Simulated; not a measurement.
TaO2:

```
Ta O
1.0
     5.00715    0.00000    0.00000
     0.00000    5.00715    0.00000
     0.00000    0.00000    2.87610
Ta O
2 4
Direct
  0.50000 0.50000 0.00000
  0.00000 0.00000 0.50000
  0.78528 0.78528 0.00000
  0.21472 0.21472 0.00000
  0.28528 0.71472 0.50000
  0.71472 0.28528 0.50000
```

The cell comes from a database or a generator and needn't be the stable form of this composition.

| Quantity | Value |
| --- | --- |
| Program | unnamed code |
| Task | relaxation of cell and atoms |
| Functional | r2SCAN |
| Potentials or basis | built-in PAW |
| Cutoff | 500 eV (not typed: the program's choice for these potentials) |
| k mesh | 6 × 6 × 9 |
| Occupations | fermi-dirac, width 0.05 eV |
| Spin | no spin polarisation |

At the start: volume 12.02 Å³/atom.

Question: How do energy, volume and symmetry change on relaxing?

Answer: It ends after 5 steps and the volume is 11.72 Å³/atom (-2.5 %); space group P4_2/mnm (No. 136, to 0.05 Å).

The path:
```tsv
step	energy change (eV)	largest force (eV/Å)	volume (Å³)
1	0.0000	0.1448	72.11
2	-0.0438	0.0382	69.93
3	-0.0454	0.0310	70.32
4	-0.0455	0.0028	70.32
5	-0.0444	0.0025	70.32
```

Final structure:
```
CELL_PARAMETERS angstrom
4.95020 0.00000 0.00000
0.00000 4.95020 0.00000
0.00000 0.00000 2.86947
ATOMIC_POSITIONS crystal
Ta 0.50000 0.50000 0.00000
Ta 0.00000 0.00000 0.50000
O 0.78664 0.78664 0.00000
O 0.21336 0.21336 0.00000
O 0.28664 0.71336 0.50000
O 0.71336 0.28664 0.50000
```

Caveat: the plane-wave basis is chosen anew once the cell has moved, so the energies of steps on either side of that aren't comparable; the PAW data sets come from PBE, with cores solved anew for the run's functional, which leaves a small shift of forces and pressure.

Cost: the r2SCAN cell relaxation behind this (6 atoms in its input) took 42 s (wall time) on 2 threads of Arm Neoverse V1, with a peak memory of 0.59 GiB. Command: `dft run input.yaml --threads 2 --pin off --max-ram 5632MiB --backend cpu --events-out ev --progress --plain --runs-dir out`. The host was shared, so the time is rough. The program was a development build.
